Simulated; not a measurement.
# 209Bi NMR of the central transition in BiBr3

Cell: a COD entry, ions relaxed with PBE at fixed cell.

```cif
data_BiBr3
_symmetry_space_group_name_H-M 'C2/m'
_symmetry_Int_Tables_number 12
_cell_length_a 7.2490
_cell_length_b 12.5280
_cell_length_c 6.8490
_cell_angle_alpha 90.000
_cell_angle_beta 110.680
_cell_angle_gamma 90.000
loop_
_atom_site_label
_atom_site_type_symbol
_atom_site_symmetry_multiplicity
_atom_site_Wyckoff_symbol
_atom_site_fract_x
_atom_site_fract_y
_atom_site_fract_z
Bi Bi 4 g 0.5000 0.6663 0.0000
Br3 Br 4 i 0.2377 0.0000 0.2640
Br5 Br 8 j 0.7558 0.1714 0.2547
```

One atom of each set is listed; the run and its k-mesh use a cell of 8 atoms with edges of 7.24, 7.24, 6.85 Å.

All values are calculated (DFT, PBE, plane waves and PAW, scalar-relativistic, 420 eV cutoff, Γ-centred 6×6×5 k-points, Fermi–Dirac smearing 0.01 eV), not measured.

209Bi has I = 9/2 and Q = -516.0 mb (Pyykkö 2018); at 23.5 T its Larmor frequency is ν₀ = 163.6 MHz (from the bare nuclear moment; shielding lowers the observed one by a per cent or two). Only the quadrupole interaction is simulated: positions count from each site's isotropic chemical shift, and J coupling is left out, as are shift anisotropy and dipolar coupling, which fast spinning averages.

Simulated pattern of one Bi site (fast magic-angle spinning, Gaussian broadening 0.2 kHz):

```json
{"offset (kHz)": "-6.395", "height": "0"}
{"offset (kHz)": "-6.187", "height": "2"}
{"offset (kHz)": "-5.979", "height": "8"}
{"offset (kHz)": "-5.771", "height": "9"}
{"offset (kHz)": "-5.563", "height": "9"}
{"offset (kHz)": "-5.355", "height": "9"}
{"offset (kHz)": "-5.146", "height": "10"}
{"offset (kHz)": "-4.938", "height": "10"}
{"offset (kHz)": "-4.730", "height": "13"}
{"offset (kHz)": "-4.522", "height": "29"}
{"offset (kHz)": "-4.314", "height": "36"}
{"offset (kHz)": "-4.105", "height": "40"}
{"offset (kHz)": "-3.897", "height": "45"}
{"offset (kHz)": "-3.689", "height": "54"}
{"offset (kHz)": "-3.481", "height": "86"}
{"offset (kHz)": "-3.273", "height": "100"}
{"offset (kHz)": "-3.065", "height": "77"}
{"offset (kHz)": "-2.856", "height": "70"}
{"offset (kHz)": "-2.648", "height": "68"}
{"offset (kHz)": "-2.440", "height": "68"}
{"offset (kHz)": "-2.232", "height": "71"}
{"offset (kHz)": "-2.024", "height": "77"}
{"offset (kHz)": "-1.815", "height": "94"}
{"offset (kHz)": "-1.607", "height": "100"}
{"offset (kHz)": "-1.399", "height": "77"}
{"offset (kHz)": "-1.191", "height": "65"}
{"offset (kHz)": "-0.983", "height": "59"}
{"offset (kHz)": "-0.775", "height": "54"}
{"offset (kHz)": "-0.566", "height": "50"}
{"offset (kHz)": "-0.358", "height": "34"}
{"offset (kHz)": "-0.150", "height": "4"}
{"offset (kHz)": "0.058", "height": "0"}
```

**Question.** Which |C_Q| and η does the pattern imply?

**Answer.** The pattern spans 5.80 kHz before broadening and its centre of gravity is at -2.51 kHz, which fixes P_Q; the places of the horns and steps fix η. That gives P_Q = 17.2 MHz, |C_Q| = 16.7 MHz and η = 0.41. The sign of C_Q can't be read from the pattern.

Spin–orbit coupling is left out, which by the program's warning shifts gradients at and beside heavy atoms such as Bi by some per cent, and by up to a factor of two. Newer work puts Q(²⁰⁹Bi) near −420 mb, which would lower these couplings by about a fifth.

The relaxation (5 steps) took 3.5 min of wall time (3.5 min of CPU time) and 0.87 GiB at its peak, on 1 thread of Arm Neoverse V2 (aarch64; 28 cores open to the job, memory cap 3.0 GiB, no GPU), a shared host with a load of 0.6 a core.
